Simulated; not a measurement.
**Si3N4 with a defect (Ti on a Si site): a single-point run**

Aim: the field gradients at the nuclei of Si3N4 with a defect (Ti on a Si site), from a sound single-point run.

Method: DFT, PBE, plane-wave PAW, default files, scalar-relativistic.

### 1 Starting point

It takes space group Pm (No. 6, monoclinic). The conventional cell has a = 7.604 Å, b = 8.719 Å, c = 7.604 Å, α = 90.00°, β = 120.00°, γ = 90.00°. Ti (site symmetry m) has 4 N at 1.73 to 1.74 Å as nearest neighbours. Si (site symmetry 1) has 4 N at 1.73 to 1.74 Å as nearest neighbours. Around Si (site symmetry m) lie 4 N at 1.73 to 1.74 Å. Only part of the 28 independent sites is listed.

Structure file:

```
CELL_PARAMETERS angstrom
7.60440 0.00000 0.00000
-3.80220 6.58560 0.00000
0.00000 0.00000 8.71890
ATOMIC_POSITIONS crystal
Ti 0.76848 0.17456 0.08333
Si 0.76848 0.17456 0.41667
Si 0.76848 0.17456 0.75000
Si 0.59392 0.76848 0.25000
Si 0.59392 0.76848 0.58333
Si 0.59392 0.76848 0.91667
Si 0.82544 0.59392 0.08333
Si 0.82544 0.59392 0.41667
Si 0.82544 0.59392 0.75000
Si 0.23152 0.82544 0.25000
Si 0.23152 0.82544 0.58333
Si 0.23152 0.82544 0.91667
Si 0.40608 0.23152 0.08333
Si 0.40608 0.23152 0.41667
Si 0.40608 0.23152 0.75000
Si 0.17456 0.40608 0.25000
Si 0.17456 0.40608 0.58333
Si 0.17456 0.40608 0.91667
N 0.03050 0.33024 0.08333
N 0.03050 0.33024 0.41667
N 0.03050 0.33024 0.75000
N 0.70026 0.03050 0.25000
N 0.70026 0.03050 0.58333
N 0.70026 0.03050 0.91667
N 0.66976 0.70026 0.08333
N 0.66976 0.70026 0.41667
N 0.66976 0.70026 0.75000
N 0.96950 0.66976 0.25000
N 0.96950 0.66976 0.58333
N 0.96950 0.66976 0.91667
N 0.29974 0.96950 0.08333
N 0.29974 0.96950 0.41667
N 0.29974 0.96950 0.75000
N 0.33024 0.29974 0.25000
N 0.33024 0.29974 0.58333
N 0.33024 0.29974 0.91667
N 0.66667 0.33333 0.08333
N 0.66667 0.33333 0.41667
N 0.66667 0.33333 0.75000
N 0.33333 0.66667 0.25000
N 0.33333 0.66667 0.58333
N 0.33333 0.66667 0.91667
```

### 2 The calculation

The input, input.yaml:

```yaml
crystal:
  lattice:
    - [7.6044, 0.0, 0.0]
    - [-3.8022, 6.5856035805, 0.0]
    - [0.0, 0.0, 8.7189]
  atoms:
    - { symbol: Ti, position: [0.768477, 0.174557, 0.0833333333] }
    - { symbol: Si, position: [0.768477, 0.174557, 0.4166666667] }
    - { symbol: Si, position: [0.768477, 0.174557, 0.75] }
    - { symbol: Si, position: [0.59392, 0.768477, 0.25] }
    - { symbol: Si, position: [0.59392, 0.768477, 0.5833333333] }
    - { symbol: Si, position: [0.59392, 0.768477, 0.9166666667] }
    - { symbol: Si, position: [0.825443, 0.59392, 0.0833333333] }
    - { symbol: Si, position: [0.825443, 0.59392, 0.4166666667] }
    - { symbol: Si, position: [0.825443, 0.59392, 0.75] }
    - { symbol: Si, position: [0.231523, 0.825443, 0.25] }
    - { symbol: Si, position: [0.231523, 0.825443, 0.5833333333] }
    - { symbol: Si, position: [0.231523, 0.825443, 0.9166666667] }
    - { symbol: Si, position: [0.40608, 0.231523, 0.0833333333] }
    - { symbol: Si, position: [0.40608, 0.231523, 0.4166666667] }
    - { symbol: Si, position: [0.40608, 0.231523, 0.75] }
    - { symbol: Si, position: [0.174557, 0.40608, 0.25] }
    - { symbol: Si, position: [0.174557, 0.40608, 0.5833333333] }
    - { symbol: Si, position: [0.174557, 0.40608, 0.9166666667] }
    - { symbol: "N", position: [0.0305, 0.33024, 0.0833333333] }
    - { symbol: "N", position: [0.0305, 0.33024, 0.4166666667] }
    - { symbol: "N", position: [0.0305, 0.33024, 0.75] }
    - { symbol: "N", position: [0.70026, 0.0305, 0.25] }
    - { symbol: "N", position: [0.70026, 0.0305, 0.5833333333] }
    - { symbol: "N", position: [0.70026, 0.0305, 0.9166666667] }
    - { symbol: "N", position: [0.66976, 0.70026, 0.0833333333] }
    - { symbol: "N", position: [0.66976, 0.70026, 0.4166666667] }
    - { symbol: "N", position: [0.66976, 0.70026, 0.75] }
    - { symbol: "N", position: [0.9695, 0.66976, 0.25] }
    - { symbol: "N", position: [0.9695, 0.66976, 0.5833333333] }
    - { symbol: "N", position: [0.9695, 0.66976, 0.9166666667] }
    - { symbol: "N", position: [0.29974, 0.9695, 0.0833333333] }
    - { symbol: "N", position: [0.29974, 0.9695, 0.4166666667] }
    - { symbol: "N", position: [0.29974, 0.9695, 0.75] }
    - { symbol: "N", position: [0.33024, 0.29974, 0.25] }
    - { symbol: "N", position: [0.33024, 0.29974, 0.5833333333] }
    - { symbol: "N", position: [0.33024, 0.29974, 0.9166666667] }
    - { symbol: "N", position: [0.6666666667, 0.3333333333, 0.0833333333] }
    - { symbol: "N", position: [0.6666666667, 0.3333333333, 0.4166666667] }
    - { symbol: "N", position: [0.6666666667, 0.3333333333, 0.75] }
    - { symbol: "N", position: [0.3333333333, 0.6666666667, 0.25] }
    - { symbol: "N", position: [0.3333333333, 0.6666666667, 0.5833333333] }
    - { symbol: "N", position: [0.3333333333, 0.6666666667, 0.9166666667] }
kpoints:
  mp_grid: { grid: [3, 3, 2] }
scf:
  occupations: { method: fermi_dirac, width: 0.01 }
  max_iter: 100
hamiltonian:
  xc: pbe
  pseudopotentials: { kind: paw }
output:
  forces: true
  stress: true
  populations: true
  efg:
    quadrupole_moments_barn: { Ti: 0.247, "N": 0.02044 }
    contact_densities: true
basis:
  ecutwfc: "80 eV"
```

Started as:

```bash
> dft run input.yaml --threads 1 --pin off --max-ram 3072MiB --backend cpu --events-out ev --progress --plain --runs-dir out
```

The program printed:

```text
Warning: basis.ecutwfc = 80 eV is below the records' recommended 420 eV, and the density's cutoff is lower with it unless basis.ecutrho_ratio is high enough to keep the records' density cutoff: compare with a run at a higher cutoff
Warning: RAYON_NUM_THREADS=1 ignored (pool sized by the plan → 1); use --threads N
Engine: dft, aarch64-unknown-linux-gnu
Pseudopotentials: kind: paw
Pseudopotential: Ti, paw, valence charge 12, recommended cutoff 420 eV (normal), Ti.paw
Pseudopotential: Si, paw, valence charge 4, recommended cutoff 420 eV (normal), Si.paw
Pseudopotential: N, paw, valence charge 5, recommended cutoff 420 eV (normal), N.paw
Functional definition: PBE
  parameter kappa = 0.804
  parameter beta = 0.06672455060314922
  exchange = pbe_x(kappa = kappa, mu = beta*pi^2/3)
  correlation = pbe_c(beta = beta)
Crystal: 42 atoms, lattice volume = 436.639 Å³
Basis set: ecut = 80 eV, 709 PW (Γ), exchange–correlation on 48×48×54 points (8 copies of the dense FFT grid, shifted against one another)
Bands: 142, of which v1, the nominal top of the filled ones, is band 100 counted from 1 (99 counted from 0)
Symmetry: 2 space group operations
Space group: Pm (ITA 6), of the structure as read, at distance tolerance 7.6e-5 Å
k-points: 10 of 18 (time reversal used)
Non-local potential: Ti, projectors of the file, l = 0: 3, l = 1: 2, l = 2: 3, l = 3: 1
Non-local potential: Si, projectors of the file, l = 0: 2, l = 1: 2, l = 2: 2
Non-local potential: N, projectors of the file, l = 0: 2, l = 1: 2, l = 2: 1
PAW form: soft (Blöchl's): semilocal exchange-correlation on the pseudo side does not see the compensation charge
PAW one-centre angular grid: Ti, 590 points (default); XC on 64 Gauss nodes
PAW one-centre angular grid: Si, 110 points (default); XC on 64 Gauss nodes
PAW one-centre angular grid: N, 110 points (default); XC on 64 Gauss nodes
Initial density: superposition of atomic densities (neutral atoms: chi_scale 0, normalization atom), corrected by the library's trained network
Initial wavefunctions: pseudopotential atomic-orbital guess
Functional: x = pbe(κ = 0.804, μ = 0.2195149727645171), c = pbe(β = 0.06672455060314922)
SCF iter   1: F=—  HF=-21961.160694 eV  |F-HF|=—  |Δ(HF+E_count)|=         —  Δρ=3.66e-1  dr2=4.77e2  ethr=1.77e-3  ⟨swp⟩=7.3  Hψ=6757  notcnv=0  defer=178
preconditioner: auto → Resta (q_TF=auto, 2.395 Å⁻¹)  ε∞=4.3  [insulator: Δε(μ)=0.150 eV  Ē_g=13.514 eV  σ=0.010 eV  W_gap=1.00  n_scr=108 (ndim 8)  ℏωp=24.6 eV  f_vac=0.035  D(μ)=0.03/eV (n_scr^D=0)  ε∞_Penn≈4.3]
SCF iter   2: F=—  HF=-21760.952769 eV  |F-HF|=—  |Δ(HF+E_count)|=    2.00e2  Δρ=1.85e-1  dr2=1.01e2  ethr=1.77e-3  ⟨swp⟩=3.9  Hψ=3706  notcnv=0  defer=344
SCF iter   3: F=—  HF=-21702.323569 eV  |F-HF|=—  |Δ(HF+E_count)|=    5.86e1  Δρ=2.44e-2  dr2=1.74e0  ethr=1.77e-3  ⟨swp⟩=4.9  Hψ=3500  notcnv=0  defer=344
[... 5 lines left out ...]
SCF iter   9: F=—  HF=-21701.537009 eV  |F-HF|=—  |Δ(HF+E_count)|=   9.06e-6  Δρ=4.76e-5  dr2=9.83e-6  ethr=1.91e-8  ⟨swp⟩=1.5  Hψ=1437  notcnv=0  defer=341
SCF iter  10: F=—  HF=-21701.537007 eV  |F-HF|=—  |Δ(HF+E_count)|=   2.33e-6  Δρ=8.04e-6  dr2=2.87e-7  ethr=4.91e-9  ⟨swp⟩=2.0  Hψ=1811  notcnv=0  defer=341
SCF iter  11: F=-21701.537007 eV  HF=-21701.537007 eV  |F-HF|=1.12e-8  |Δ(HF+E_count)|=   8.63e-8  Δρ=2.31e-6  dr2=2.28e-8  ethr=5.00e-11  ⟨swp⟩=14.8  Hψ=8663  notcnv=0
SCF 1 converged in 11 iterations: F = -21701.537007 eV  dr2 = 2.28e-8
SCF converged after 11 iterations
Free energy (F): -21701.537007 eV
Harris-Foulkes:  -21701.537007 eV  (|F-HF|=1.12e-8)
Internal energy: -21701.537007 eV  (E = F + TS)
E sigma→0 (E₀):  -21701.537007 eV
Fermi energy:    12.179385 eV
--- Per-component energies (eV) ---
  E_band       = -112.386895
  E_kinetic    = 4048.063418
  E_local      = -5625.595088  (includes V_loc(G=0)·N_el)
  E_nonlocal   = 1075.571573
  E_hartree    = 1823.728179
  E_xc         = -2623.254682
  E_vxc        = -2943.013179  (∫ρ·V_xc dr)
  E_paw        = -12504.219482  (= ΣΔE_a)
  E_vpaw       = -315.470161  (= ΣTr[D̂ρ^β])
[... 98 lines left out ...]
            electrostatic potential = -491.703439 V   contact ρ = 1430.080995 e/Å³
  atom  23  N  V_zz =    -0.991628   η = 0.2657   by run symmetry: allowed   C_q = -0.4901 MHz
            electrostatic potential = -490.398267 V   contact ρ = 1428.841808 e/Å³
  atom  24  N  V_zz =    +0.977824   η = 0.2883   by run symmetry: allowed   C_q = +0.4833 MHz
            electrostatic potential = -491.703439 V   contact ρ = 1430.080995 e/Å³
  atom  25  N  V_zz =    -1.000920   η = 0.2216   by run symmetry: allowed   C_q = -0.4947 MHz
            electrostatic potential = -490.387437 V   contact ρ = 1428.887272 e/Å³
  atom  26  N  V_zz =    -0.998351   η = 0.2318   by run symmetry: allowed   C_q = -0.4934 MHz
            electrostatic potential = -490.364011 V   contact ρ = 1428.849317 e/Å³
  atom  27  N  V_zz =    -0.998351   η = 0.2318   by run symmetry: allowed   C_q = -0.4934 MHz
            electrostatic potential = -490.364011 V   contact ρ = 1428.849317 e/Å³
  atom  28  N  V_zz =    -1.021258   η = 0.2322   by run symmetry: allowed   C_q = -0.5047 MHz
            electrostatic potential = -490.367595 V   contact ρ = 1428.819054 e/Å³
  atom  29  N  V_zz =    -1.002835   η = 0.2698   by run symmetry: allowed   C_q = -0.4956 MHz
            electrostatic potential = -490.355037 V   contact ρ = 1428.815900 e/Å³
  atom  30  N  V_zz =    -1.021258   η = 0.2322   by run symmetry: allowed   C_q = -0.5047 MHz
            electrostatic potential = -490.367595 V   contact ρ = 1428.819054 e/Å³
  atom  31  N  V_zz =    -0.984456   η = 0.2335   by run symmetry: allowed   C_q = -0.4866 MHz
            electrostatic potential = -490.343292 V   contact ρ = 1428.864398 e/Å³
  atom  32  N  V_zz =    -1.010350   η = 0.2572   by run symmetry: allowed   C_q = -0.4994 MHz
            electrostatic potential = -490.370236 V   contact ρ = 1428.811969 e/Å³
  atom  33  N  V_zz =    -1.010350   η = 0.2572   by run symmetry: allowed   C_q = -0.4994 MHz
            electrostatic potential = -490.370236 V   contact ρ = 1428.811969 e/Å³
  atom  34  N  V_zz =    -0.999298   η = 0.2461   by run symmetry: allowed   C_q = -0.4939 MHz
            electrostatic potential = -490.358565 V   contact ρ = 1428.835907 e/Å³
  atom  35  N  V_zz =    -1.000642   η = 0.2544   by run symmetry: allowed   C_q = -0.4946 MHz
            electrostatic potential = -490.344376 V   contact ρ = 1428.813362 e/Å³
  atom  36  N  V_zz =    -0.999298   η = 0.2461   by run symmetry: allowed   C_q = -0.4939 MHz
            electrostatic potential = -490.358565 V   contact ρ = 1428.835907 e/Å³
  atom  37  N  V_zz =    +0.959030   η = 0.3052   by run symmetry: allowed   C_q = +0.4740 MHz
            electrostatic potential = -492.085449 V   contact ρ = 1430.054867 e/Å³
  atom  38  N  V_zz =    -0.961034   η = 0.0042   by run symmetry: allowed   C_q = -0.4750 MHz
            electrostatic potential = -490.741990 V   contact ρ = 1428.951261 e/Å³
  atom  39  N  V_zz =    -0.961034   η = 0.0042   by run symmetry: allowed   C_q = -0.4750 MHz
            electrostatic potential = -490.741990 V   contact ρ = 1428.951261 e/Å³
  atom  40  N  V_zz =    -1.000267   η = 0.0230   by run symmetry: allowed   C_q = -0.4944 MHz
            electrostatic potential = -490.771661 V   contact ρ = 1428.900758 e/Å³
  atom  41  N  V_zz =    -0.984657   η = 0.0179   by run symmetry: allowed   C_q = -0.4867 MHz
            electrostatic potential = -490.766711 V   contact ρ = 1428.903255 e/Å³
  atom  42  N  V_zz =    -1.000267   η = 0.0230   by run symmetry: allowed   C_q = -0.4944 MHz
            electrostatic potential = -490.771661 V   contact ρ = 1428.900758 e/Å³
--- Band table (eV; the first three rows and the last of 10) ---
[... 4 lines left out ...]
--- Löwdin populations: 42 sites ---
  site symbol       q [e]
     0     Ti     11.3902
     1     Si      2.7598
     2     Si      2.7598
     3     Si      2.7604
     4     Si      2.7412
     5     Si      2.7604
     6     Si      2.7593
     7     Si      2.7404
     8     Si      2.7404
     9     Si      2.7426
    10     Si      2.7415
    11     Si      2.7426
    12     Si      2.7563
    13     Si      2.7403
    14     Si      2.7403
    15     Si      2.7581
    16     Si      2.7412
    17     Si      2.7581
    18      N      5.6791
    19      N      5.8227
    20      N      5.8227
    21      N      5.6911
    22      N      5.8198
    23      N      5.6911
    24      N      5.8239
    25      N      5.8252
    26      N      5.8252
    27      N      5.8243
    28      N      5.8282
    29      N      5.8243
    30      N      5.8154
    31      N      5.8269
    32      N      5.8269
    33      N      5.8266
    34      N      5.8257
    35      N      5.8266
    36      N      5.7026
    37      N      5.8337
    38      N      5.8337
    39      N      5.8387
    40      N      5.8401
    41      N      5.8387
  spilling = 0.012769 (of n_electrons = 200.000000)
```

It took 46 s on 1 thread of Arm Neoverse N1, shared host; peak memory 0.41 GiB.

### 3 Checking the result

This run ends as converged, with warnings (cutoff below recommended). It gives a pressure of 84 GPa and a largest force of 2.2 eV/Å, which is large; a structure far from rest gives such values too, whatever the setting.

Look at the input: basis.ecutwfc is 80 eV. The cutoff lies far under what these potentials need. The potentials' recommended cutoff is 420 eV.

To check: delete basis.ecutwfc (the default then holds).

### 4 A check with that setting changed

Other changes include scf.max_iter.

input.yaml, as its differences from that of step 2:

```diff
@@ -52,3 +52,2 @@
   occupations: { method: fermi_dirac, width: 0.01 }
-  max_iter: 100
 hamiltonian:
@@ -63,3 +62 @@
     contact_densities: true
-basis:
-  ecutwfc: "80 eV"
```

Started as:

```bash
> dft run input.yaml --threads 1 --pin off --max-ram 3072MiB --backend cpu --events-out ev --progress --plain --runs-dir out
```

The main lines of its log:

```text
[...]
Basis set: ecut = 420 eV, 8579 PW (Γ), exchange–correlation on 108×108×120 points (8 copies of the dense FFT grid, shifted against one another)
[...]
k-points: 10 of 18 (time reversal used)
[...]
SCF iter   1: F=—  HF=-22567.277184 eV  |F-HF|=—  |Δ(HF+E_count)|=         —  Δρ=3.07e-3  dr2=4.25e-2  ethr=1.77e-3  ⟨swp⟩=6.4  Hψ=6716  notcnv=0  defer=199
preconditioner: auto → Resta (q_TF=auto, 2.395 Å⁻¹)  ε∞=4.1  [insulator: Δε(μ)=3.479 eV  Ē_g=13.932 eV  σ=0.010 eV  W_gap=1.00  n_scr=108 (ndim 8)  ℏωp=24.6 eV  f_vac=0.036  D(μ)=0.00/eV (n_scr^D=0)  ε∞_Penn≈4.1]
SCF iter   2: F=—  HF=-22567.276006 eV  |F-HF|=—  |Δ(HF+E_count)|=   1.18e-3  Δρ=1.47e-3  dr2=6.82e-3  ethr=2.13e-5  ⟨swp⟩=3.0  Hψ=2540  notcnv=0  defer=364
[...]
SCF iter   8: F=—  HF=-22567.277219 eV  |F-HF|=—  |Δ(HF+E_count)|=   1.01e-6  Δρ=4.80e-6  dr2=1.34e-7  ethr=5.02e-10  ⟨swp⟩=2.0  Hψ=1866  notcnv=0  defer=364
SCF iter   9: F=-22567.277219 eV  HF=-22567.277219 eV  |F-HF|=3.20e-9  |Δ(HF+E_count)|=   1.55e-7  Δρ=2.40e-6  dr2=2.56e-8  ethr=5.00e-11  ⟨swp⟩=15.9  Hψ=8428  notcnv=0
[...]
SCF converged after 9 iterations
Free energy (F): -22567.277219 eV
[...]
E sigma→0 (E₀):  -22567.277219 eV
Fermi energy:    10.212658 eV
[...]
  P = ⅓ Tr σ = 10.8638 GPa (108.638 kbar)
[...]
```

Wall time 3.5 min (1 thread of Arm Neoverse N1, shared host); peak memory 1 GiB.

The printed gradients, by site: 13 of 28, those nearest the defect, the farthest of each element and the two largest gradients.

| site | atoms | distance from the defect (Å) | V_zz (10²¹ V/m²) | η | C_Q (MHz) |
| --- | --- | --- | --- | --- | --- |
| Ti | 1 | 0.00 | 3.35 | 0.29 | 20.0 (⁴⁹Ti) |
| N37 | 37 | 1.73 | 3.33 | 0.42 | 1.64 (¹⁴N) |
| N22 | 22, 24 | 1.74 | 3.34 | 0.40 | 1.65 (¹⁴N) |
| N19 | 19 | 1.74 | 3.24 | 0.37 | 1.60 (¹⁴N) |
| Si2 | 2, 3 | 2.91 | 0.84 | 0.74 | – |
| Si7 | 7 | 3.00 | 0.79 | 0.46 | – |
| Si13 | 13 | 3.00 | 0.90 | 0.31 | – |
| Si4 | 4, 6 | 3.05 | 1.03 | 0.14 | – |
| Si16 | 16, 18 | 3.05 | 1.16 | 0.19 | – |
| N40 | 40, 42 | 3.90 | -4.98 | 0.02 | -2.46 (¹⁴N) |
| N32 | 32, 33 | 4.25 | -4.94 | 0.07 | -2.44 (¹⁴N) |
| Si11 | 11 | 5.65 | 0.98 | 0.43 | – |
| N35 | 35 | 5.84 | -4.94 | 0.07 | -2.44 (¹⁴N) |

Conventions: |V_zz| ≥ |V_yy| ≥ |V_xx|, η = (V_xx − V_yy)/V_zz, C_Q = eQV_zz/h. Nuclear quadrupole moments: year-2017 set (Pyykkö). A dash under C_Q marks elements without a common quadrupolar isotope.

| run | ending | energy change | pressure (GPa) | gap (eV) | force (eV/Å) | cycles | time |
| --- | --- | --- | --- | --- | --- | --- | --- |
| first try | converged | +20.61 eV/atom | 84.3 | 0.77 | 2.15 | 11 | 46 s |
| second try | converged | 0 | 10.9 | 3.50 | 5.63 | 9 | 3.5 min |

### 5 Summary of results

| quantity | value |
| --- | --- |
| first try | converged, 11 SCF cycles |
| fault in the input | cutoff far too low |
| second try | converged, 9 SCF cycles |
| energy (zero set by the potentials) | -22567.2772 eV |
| pressure | 10.86 GPa |
| gap on the mesh | 3.50 eV |
| largest force | 5.626 eV/Å |
| largest V_zz in size | 4.98 × 10²¹ V/m² at N40 |

In words: Both runs converge, but the first lies +20.61 eV/atom from the second; on mending, the pressure goes from 84.3 to 10.9 GPa, the gap on the mesh goes from 0.77 to 3.50 eV, the largest force goes from 2.15 to 5.63 eV/Å. The second, on usual settings, is the one to trust of the two, though its own convergence isn't tested here. The largest force in the second run is 5.626 eV/Å, so the atoms are not at their relaxed places.

These are semilocal Kohn-Sham gaps, which aren't the measured quantity. Such gaps usually fall short of the measured ones.
